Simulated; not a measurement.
**Point defect: H interstitial in Te2W**

All numbers below come from DFT PBE+D3(BJ), scalar-relativistic, plane waves, PAW. Run with 420 eV cutoff, 3×3×2 k-mesh, shifted by half a step, Gaussian smearing of 0.01 eV, collinear spin in charge 0 alone.

Host crystal, relaxed:

```cif
data_structure
_symmetry_space_group_name_H-M 'P 1'
_symmetry_Int_Tables_number 1
_cell_length_a 3.4999
_cell_length_b 3.4999
_cell_length_c 13.7428
_cell_angle_alpha 90.000
_cell_angle_beta 90.000
_cell_angle_gamma 120.000
_cell_volume 145.79
loop_
_atom_site_label
_atom_site_type_symbol
_atom_site_fract_x
_atom_site_fract_y
_atom_site_fract_z
_atom_site_occupancy
Te1 Te 0.33333 0.66667 0.88284 1
Te2 Te 0.66667 0.33333 0.11716 1
Te3 Te 0.66667 0.33333 0.38284 1
Te4 Te 0.33333 0.66667 0.61716 1
W1 W 0.33333 0.66667 0.25000 1
W2 W 0.66667 0.33333 0.75000 1
```

Supercell of 24 atoms, rows in host cell vectors: 0 -2 0; 2 2 0; 0 0 1. Atoms relax at the host's cell from a start displaced at random by 0.06 Å near the defect, so other minima may exist. The cell is small, so energies carry finite-size errors of tenths of an eV. The host's Kohn–Sham gap is 0.69 eV. Atoms are taken from and returned to the elements' standard states. Charged cells are corrected for image charges with the computed static dielectric tensor (mean 17.6) and aligned with the host's potential at far atoms (alignment terms reach 0.10 eV; the program doubts the alignment in some charges, where it is up to 0.06 eV). No band-filling term is added, and the Fermi level counts from the host's valence band top.

Spin-orbit coupling is left out, which matters for the bands and energies of heavy elements. Starting moments were lost in some runs.

Defect: H interstitial set at (0.000, 0.000, 0.179) of the host cell. In charges +1, 0, -1 some atom moved by up to 1.0 Å, so the relaxed defect can differ in kind from the start. Before relaxation its nearest neighbours are 3 Te at 2.19 Å, 3 W at 2.25 Å.

| charge | E_f at the valence band top (eV) | over the neutral state (eV) | moment (μB) | largest move (Å) | atoms near the site |
| --- | --- | --- | --- | --- | --- |
| +1 | -0.05 | -0.59 | 0.00 | 0.98 | 3 W at 2.00 Å |
| 0 | 0.54 | 0.00 | 0.10 | 0.97 | 1 W at 1.93 Å, 1 W at 1.94 Å, 1 W at 1.95 Å |
| -1 | 1.21 | 0.67 | 0.00 | 0.98 | 2 W at 1.90 Å, 1 W at 2.13 Å |

Among the charges computed the stable one is +1 at the valence band top, changing to 0 at 0.59 eV, changing to -1 at 0.67 eV. In charge 0, -1 the cell has partly filled bands: a level of the defect may be part filled, the carrier may sit in the host's bands, or levels may cross between the k points, so transitions that involve it are doubtful. Other sites of the defect weren't tried. Fractional moments come from partly filled bands of the small cell.

Wall times, where recorded: PBE+D3(BJ) single point (24 atoms), 5.5 s on 4 threads of AMD EPYC 7R43 (Zen 3); PBE+D3(BJ) relaxation (3 runs, 25 atoms), 2.4 to 14 min each on 4 threads of virtual AMD Turin (Zen 5). Launch command: `dft run input.yaml --threads 4 --pin off --max-ram 10240MiB --backend cpu --events-out ev --progress --plain --runs-dir out`. The times give a sense of scale, and aren't a controlled comparison. The machines were shared with other jobs. The program was a development build.
